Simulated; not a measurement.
LaP:

```
CELL_PARAMETERS angstrom
0.00000 3.01250 3.01250
3.01250 0.00000 3.01250
3.01250 3.01250 0.00000
ATOMIC_POSITIONS crystal
La 0.00000 0.00000 0.00000
P 0.50000 0.50000 0.50000
```

```yaml
Program: an electronic-structure code
Task: relaxation of cell and atoms
Functional: RPBE
Dispersion: D3(BJ)
Potentials_or_basis: all-electron LAPW, scalar-relativistic
Basis_error_allowed: 0.001 eV/atom
k_mesh: 8 × 8 × 8
Occupations: fermi-dirac, width 0.05 eV
Spin: no spin polarisation
```

At the start: volume 27.34 Å³/atom.

Q: Where does the relaxation end?

A: Over 6 steps the energy falls by 369.5 meV/atom and the volume is 21.76 Å³/atom (-20.4 %); space group Fm-3m (No. 225, to 0.05 Å).

Step by step:
| step | energy change (eV) | largest force (eV/Å) | volume (Å³) |
| --- | --- | --- | --- |
| 1 | 0.0000 | 0.0000 | 54.68 |
| 2 | -0.6430 | 0.0000 | 47.08 |
| 3 | -0.7198 | 0.0000 | 42.03 |
| 4 | -0.7390 | 0.0000 | 43.64 |
| 5 | -0.7391 | 0.0000 | 43.52 |
| 6 | -0.7391 | 0.0000 | 43.52 |

Final structure:
```
CELL_PARAMETERS angstrom
0.00000 2.79178 2.79178
2.79178 0.00000 2.79178
2.79178 2.79178 0.00000
ATOMIC_POSITIONS crystal
La 0.00000 0.00000 0.00000
P 0.50000 0.50000 0.50000
```

Caveat: the volume moved by over 15 %; the volume moved by -20 % from the deposited cell, more than functionals usually miss.

Time and hardware: the RPBE+D3(BJ) cell relaxation behind this (2 atoms in its input) took 15 s of wall time on 2 threads of Arm Neoverse V1, with a peak memory of 0.28 GiB. The command was `dft run input.yaml --threads 2 --pin off --max-ram 6144MiB --backend cpu --events-out ev --progress --plain --runs-dir out`. The host was shared, and the program was a development build.
